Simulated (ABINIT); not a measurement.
Runs of ABINIT 10.8.3 (patched build) on MnPt. Symmetry: P4/mmm, No. 123, tetragonal system. The conventional cell has a = 2.830 Å, b = 2.830 Å, c = 3.660 Å, α = 90.00°, β = 90.00°, γ = 90.00°. Pt (site symmetry 4/mmm) is surrounded by 8 Mn at 2.71 Å and 4 Pt at 2.83 Å. Mn (site symmetry 4/mmm) is surrounded by 8 Pt at 2.71 Å and 4 Mn at 2.83 Å. 

```tsv
potentials or basis	cutoff (eV)	gap on the mesh (eV)	pressure (GPa)	moment (μB)
SG15 NC PBE v1.2	952	none	7.4	4.37
PseudoDojo NC SR PBE v0.5 standard	1306	none	6.3	4.33
PseudoDojo NC SR PBE v0.4.1 standard	1306	none	6.3	4.33
unnamed-code NC PBE	1306	none	(a)	4.24
```

Alike in all rows: task single point; level PBE; spin collinear, ferromagnetic start; cell as given; k mesh 7 × 7 × 6; smearing fermi-dirac 0.05 eV.

Fill in the values left out.

(a) 5.2.

A k mesh can miss the band edges, and the runs leave out spin-orbit coupling on Pt.

A gap of «none» marks a metal or a gap under the smearing width.

Run times: 4 timed runs behind this (PBE single point; inputs of 2 atoms) needed 2.6 to 4 min of wall time each, on one thread of Arm Neoverse V2. Launch command: `abinit run.abi > log 2>&1`. The hosts were shared with other jobs.
